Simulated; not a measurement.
# Na$_{3}$ClO: computed DOS

```
Na Cl O
1.0
     4.49600    0.00000    0.00000
     0.00000    4.49600    0.00000
     0.00000    0.00000    4.49600
Na Cl O
3 1 1
Direct
  0.50000 0.00000 0.00000
  0.00000 0.50000 0.00000
  0.00000 0.00000 0.50000
  0.50000 0.50000 0.50000
  0.00000 0.00000 0.00000
```

The cell is COD entry 9007768, as deposited and not checked against the literature; nothing was relaxed.

The calculation used an electronic-structure code, DFT, PBE, all-electron LAPW, scalar-relativistic.

The runs use a Γ-centred 5×5×5 k mesh, Fermi–Dirac smearing of 0.03 eV, basis error target 1 meV/atom, no spin polarisation.

Question: Which of the resolved shells contributes most in the top eV of the valence band?

Answer: O 2p, with 88 % of all states there; Na 3s follows with 6 %.

Question: Tabulate the density of states.

Answer: States per eV and cell, averaged over 0.6 eV, from -3.5 to 5.9 eV, with energies (bin centres) from the valence-band top; empty bins are left out. The partial columns, the largest 5 alone, are projections on Löwdin-orthogonalised atomic shells (those that the program's projection atoms carry: the occupied ones and, for some elements, an empty d or f shell; other empty shells have no column), summed over atoms of an element. Weights on diffuse s and p shells depend on that basis and aren't pure angular character.
| E (eV) | total | Cl 3p | O 2p | Na 3s | O 2s | Cl 3s |
| --- | --- | --- | --- | --- | --- | --- |
| -3.3 | 6.78 | 6.08 | 0.11 | 0.52 | 0.02 | 0.01 |
| -2.7 | 3.22 | 3.15 | 0.02 | 0.02 | 0.00 | 0.00 |
| -0.9 | 0.09 | 0.00 | 0.07 | 0.01 | 0.00 | 0.00 |
| -0.3 | 9.91 | 0.28 | 8.78 | 0.59 | 0.01 | 0.02 |
| 2.7 | 0.09 | 0.00 | 0.01 | 0.06 | 0.01 | 0.01 |
| 3.3 | 0.30 | 0.02 | 0.03 | 0.19 | 0.02 | 0.03 |
| 3.9 | 0.54 | 0.03 | 0.05 | 0.35 | 0.03 | 0.03 |
| 4.5 | 1.22 | 0.06 | 0.11 | 0.76 | 0.04 | 0.05 |
| 5.1 | 0.87 | 0.04 | 0.05 | 0.50 | 0.02 | 0.01 |
| 5.7 | 3.14 | 0.12 | 0.09 | 2.07 | 0.07 | 0.00 |

Cost: the run behind this (5 atoms in its input) took 4.1 s of wall time on 2 threads (processor not recorded). The program was a development build.
